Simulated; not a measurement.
## MgH8C2S2N2O4: ²⁵Mg NMR of the central transition

Cell: a Materials Project structure (computed, not necessarily an observed phase), taken as it stands.

```cif
data_MgH8C2S2N2O4
_symmetry_space_group_name_H-M 'P2_1/c'
_symmetry_Int_Tables_number 14
_cell_length_a 7.9792
_cell_length_b 9.0925
_cell_length_c 7.5930
_cell_angle_alpha 90.000
_cell_angle_beta 115.309
_cell_angle_gamma 90.000
loop_
_atom_site_label
_atom_site_type_symbol
_atom_site_symmetry_multiplicity
_atom_site_Wyckoff_symbol
_atom_site_fract_x
_atom_site_fract_y
_atom_site_fract_z
Mg Mg 2 a 0.0000 0.0000 0.0000
H3 H 4 e 0.7538 0.9424 0.1554
H5 H 4 e 0.7915 0.5375 0.1075
H8 H 4 e 0.3252 0.1205 0.0549
H9 H 4 e 0.1241 0.1942 0.3200
C C 4 e 0.2690 0.7092 0.1408
S S 4 e 0.3965 0.5606 0.1892
N N 4 e 0.1765 0.8161 0.1028
O31 O 4 e 0.7918 0.6138 0.5659
O32 O 4 e 0.8848 0.5904 0.2204
```

One atom of each set is listed.

All values are calculated (DFT, r2SCAN, plane waves and PAW, scalar-relativistic, 500 eV cutoff, Γ-centred 4×3×4 k-points, Fermi–Dirac smearing 0.02 eV), not measured.

²⁵Mg has I = 5/2 and Q = 199.4 mb (Pyykkö 2018); at 9.4 T its Larmor frequency is ν₀ = 24.5 MHz. Only the quadrupole interaction is simulated: positions count from each site's isotropic chemical shift, and J coupling is left out, as are shift anisotropy and dipolar coupling, which fast spinning averages.

Simulated pattern of one Mg site (fast magic-angle spinning, Gaussian broadening 0.8 kHz):

(offset (kHz), height): (-24.89, 0), (-24.21, 0), (-23.53, 5), (-22.86, 13), (-22.18, 15), (-21.50, 15), (-20.83, 16), (-20.15, 16), (-19.47, 17), (-18.79, 18), (-18.12, 19), (-17.44, 19), (-16.76, 20), (-16.08, 22), (-15.41, 23), (-14.73, 25), (-14.05, 28), (-13.37, 44), (-12.70, 67), (-12.02, 88), (-11.34, 100), (-10.67, 77), (-9.99, 60), (-9.31, 51), (-8.63, 45), (-7.96, 41), (-7.28, 38), (-6.60, 35), (-5.92, 33), (-5.25, 31), (-4.57, 29), (-3.89, 28), (-3.22, 27), (-2.54, 26), (-1.86, 25), (-1.18, 24), (-0.51, 21), (0.17, 7), (0.85, 0), (1.53, 0)

Question: Which |C_Q| and η does the pattern imply?

Answer: The pattern spans 23.5 kHz before broadening and its centre of gravity is at -10.7 kHz, which fixes P_Q; the places of the horns and steps fix η. That gives P_Q = 6.60 MHz, |C_Q| = 5.77 MHz and η = 0.97. The sign of C_Q can't be read from the pattern.

The largest force is 1.1 eV/Å, so the atoms aren't at the calculated equilibrium and relaxing them would move these values.

Run time: a run of the calculation behind this (38 atoms in its input) needed 2 min of wall time on one thread of AMD EPYC 9R14 (Zen 4). Launch command: `dft run input.yaml --threads 1 --pin off --max-ram 2560MiB --backend cpu --events-out ev --progress --plain --runs-dir out`. The host was shared, so the time is rough. The program was a development build.
